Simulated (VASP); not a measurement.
Crystal: BiClO.

```
CELL_PARAMETERS angstrom
3.88197 0.00000 0.00000
0.00000 3.88197 0.00000
0.00000 0.00000 7.33513
ATOMIC_POSITIONS crystal
Bi 0.50000 0.00000 0.32780
Bi 0.00000 0.50000 0.67220
Cl 0.00000 0.50000 0.14846
Cl 0.50000 0.00000 0.85154
O 0.00000 0.00000 0.50000
O 0.50000 0.50000 0.50000
```

Base run:

| Quantity | Value |
| --- | --- |
| Program | VASP 6.6.1 |
| Functional | PBE0 |
| Potentials or basis | VASP PAW PBE potentials, release 64 (Bi_d, Cl, O) |
| Cutoff | 520 eV |
| k mesh | 4 × 4 × 4 |
| Occupations | gaussian, width 0.03 eV |
| Spin | no spin polarisation |

Its results: band gap on the k mesh 4.44 eV, indirect (least direct gap 4.86 eV); pressure 0.3 GPa; largest force 0.335 eV/Å.

Task: The run is repeated on the same cell with these changes: functional from PBE0 to HSE06. What comes out?

Result: Band gap on the k mesh 3.71 eV, indirect (least direct gap 4.14 eV); pressure 0.6 GPa; largest force 0.339 eV/Å.

Caveats: the PAW data sets were made with another functional, which shifts forces and pressure a little; spin-orbit coupling is left out, which as a rule narrows the gap of such compounds by several tenths of an eV.

Wall times with 6 atoms in the input: HSE06 band structure, 17 min; PBE0 band structure, 20 min. They ran on 4 MPI ranks of Intel Xeon 6975P-C (Granite Rapids). Launch command: `mpirun -np 4 vasp_std > vasp.out`. The times give a sense of scale, and aren't a controlled comparison. The hosts were shared with other jobs, which can slow a run.
